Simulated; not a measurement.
**Al3Cu: a faulty run and its cure**

The input below was meant for crystalline Al3Cu, with PBE, plane waves and PAW.

```yaml
crystal:
  lattice:
    - [2.7784054294, 0.0, 0.0]
    - [0.0, 2.7784054294, 0.0]
    - [0.0, 0.0, 7.51340341]
  atoms:
    - { symbol: Al, position: [0.0, 0.0, 0.5] }
    - { symbol: Al, position: [0.5, 0.5, 0.22611551] }
    - { symbol: Al, position: [0.5, 0.5, 0.77388449] }
    - { symbol: Cu, position: [0.0, 0.0, 0.0] }
basis:
  ecutwfc: 420
kpoints:
  mp_grid: { grid: [16, 16, 6] }
hamiltonian:
  xc: pbe
scf:
  occupations: { method: gaussian, width: 0.1 }
output:
  forces: true
  stress: true
  eigenvalues: true
magnetization:
  spin_orbit: true
```

Command:

```bash
dft run input.yaml --threads 1 --pin off --max-ram 2560MiB --backend cpu --events-out ev --progress --plain --runs-dir out
```

The program printed:

```text
Error: inconsistent input (magnetization.spin_orbit, magnetization.noncollinear): true requires noncollinear: true — spin–orbit coupling acts on 2-spinor wavefunctions; set both flags
```

Question: Which fault does the input hold?
A. Lattice vectors in bohr read as angstrom
B. A charge on a gapped cell under fixed occupations
C. Starting moments without spin polarisation
D. Plain mixing at a large step in a long cell
E. Spin-orbit coupling without non-collinear spin

Answer: E. The coupling acts on two-component spinors. The cure is the spin-orbit key removed, as no coupling was intended (to keep it, non-collinear spin must be switched on).

Mended input, as a difference:

```diff
-magnetization:
-  spin_orbit: true
```

With the mended input the run converges and gives no gap, a pressure of 3.84 GPa.

The mended run took 25 s on 1 thread of Intel(R) Xeon(R) Processor @ 2.50GHz (Skylake/Cascade Lake), with other jobs on the host, peak memory 0.46 GiB.